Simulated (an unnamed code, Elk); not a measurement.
## Code against code: LaSe (Fm-3m)

```xyz
2
Lattice="0.0000 3.0300 3.0300 3.0300 0.0000 3.0300 3.0300 3.0300 0.0000" Properties=species:S:1:pos:R:3 pbc="T T T"
La    0.0000    0.0000    0.0000
Se    3.0300    3.0300    3.0300
```

Cell and positions are as listed in the database, not relaxed. Both programs use PBEsol, scalar-relativistic bands, a 6×6×6 mesh for the density and a 12×12×12 mesh for the levels. Elk 11.2.3 with local patches: APW+lo, RKmax 7.5, extra and conduction local orbitals on the fine mesh. The unnamed code: LAPW with a basis error target of 1 meV/atom.

Question: How do the interband spectra along x compare, as means of ε₂ over windows of 3 eV (independent particles; Gaussian lines of σ = 0.15 eV in the unnamed code, Lorentzian lines of half width 0.14 eV in Elk)?

Answer: 

```tsv
window (eV)	Elk	unnamed code	unnamed code/Elk
3 to 6	6.21	6.44	1.04
6 to 9	5.72	5.88	1.03
9 to 12	1.37	1.28	0.93
12 to 15	1.14	1.13	0.99
15 to 18	1.10	1.09	0.99
18 to 21	1.96	2.07	1.05
21 to 24	0.69	0.64	0.92
24 to 27	0.35	0.34	0.98
```

Lorentzian tails move some weight between windows, most of all next to a gap or a strong peak.

Keep in mind: coarse k mesh; these sums move with the mesh, by several per cent and more for small sheets; Fermi surface not resolved by the mesh.

Wall-clock times with 2 atoms in the input: PBEsol band structure in the unnamed code, 28 s on one thread of AMD EPYC 9R45 (Zen 5). The hosts were shared, and the unnamed code was a development build.
